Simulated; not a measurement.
# Pd: equation of state with LDA

Crystal: Pd.

```
CELL_PARAMETERS angstrom
2.78367 0.00000 0.00000
-1.39183 2.41072 0.00000
0.00000 0.00000 4.62889
ATOMIC_POSITIONS crystal
Pd 0.33333 0.66667 0.25000
Pd 0.66667 0.33333 0.75000
```

This isn't the form of Pd at room conditions, which is fcc.

```json
{
  "Program": "unnamed code",
  "Task": "equation of state",
  "Functional": "LDA",
  "Potentials or basis": "built-in PAW",
  "Cutoff": "420 eV",
  "Density cutoff": "1680 eV",
  "k mesh": "11 × 11 × 6",
  "Occupations": "fermi-dirac, width 0.05 eV",
  "Spin": "no spin polarisation"
}
```

```
Equilibrium volume                        : 14.22 Å³/atom (rough: see the caveat)
Bulk modulus at fixed shape and positions : 226 GPa (rough)
```

Energy against volume, from the lowest point:
| volume (Å³/atom) | energy (meV/atom) |
| --- | --- |
| 14.600 | 0.00 |
| 14.910 | 14.66 |
| 15.221 | 36.26 |
| 15.531 | 63.89 |
| 15.842 | 96.69 |
| 16.153 | 133.96 |
| 16.463 | 175.04 |

All runs of the series together: 6.5 s on 2 threads of AMD EPYC 7R43 64-Core Processor (Zen 3), with other jobs on the host.

Caveat: the minimum lies near or beyond the end of the volumes run; the cell was scaled at fixed shape and fractional positions, which overstates the stiffness of a crystal with free parameters, most of all of layers and chains.
